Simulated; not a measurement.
## Which way does HgO + BaS ⇌ HgS + BaO run?

Plane-wave DFT with scalar-relativistic PAW potentials, cutoff 420 eV, Γ-centred meshes chosen by cell and gap, Gaussian smearing with energies taken to zero width. Every cell was relaxed (cell and atoms) in a run of its own, within the symmetry of its start. Functional: PBEsol.

Total energies hold large constants for each element; a whole number of eV per atom of each element is taken off below, which cancels in a balanced reaction.

```tsv
compound	lowest structure computed	structures tried	V (Å³/atom)	gap on mesh (eV)	E (eV per formula unit, common shift removed)
HgO	P3_121	3	16.49	1.43	-1.0168
BaS	Fm-3m	3	31.73	2.04	-3.7981
HgS	F-43m	5	25.36	0.00	-0.2772
BaO	Fm-3m	2	20.69	1.84	-5.0888
```

**Question.** Work out the reaction energy at 0 K.

**Answer.** ΔE = E(HgS) + E(BaO) − E(HgO) − E(BaS) = -0.551 eV, or -53 kJ per mole of reaction (-138 meV/atom). The right side is lower: Hg takes S and Ba takes O. Pauling's electronegativities (Ba 0.89, Hg 2.0; O 3.44, S 2.58) would pair Ba with O, the most ionic bond; the result follows that. All four are computed as solids; where they are solids at ordinary conditions entropy changes little. A lower structure that wasn't tried would shift the value, and mixed crystals may lie lower than either side. This functional puts HgO lowest in P3_121, which isn't its usual phase at room temperature. This functional puts HgS lowest in F-43m, which isn't its usual phase at room temperature.

Spin-orbit coupling is left out, which matters for the bands of heavy elements.

Time and hardware: 4 timed runs behind this (PBEsol cell relaxation; inputs of 2 to 6 atoms) took 9.3 to 30 s of wall time each, on one thread of various AMD EPYC, Arm Neoverse and Intel Xeon processors. Launch command of the longest: `dft run input.yaml --threads 1 --pin off --max-ram 2560MiB --backend cpu --events-out ev --progress --plain --runs-dir out`. The hosts were shared with other jobs. The program was a development build.
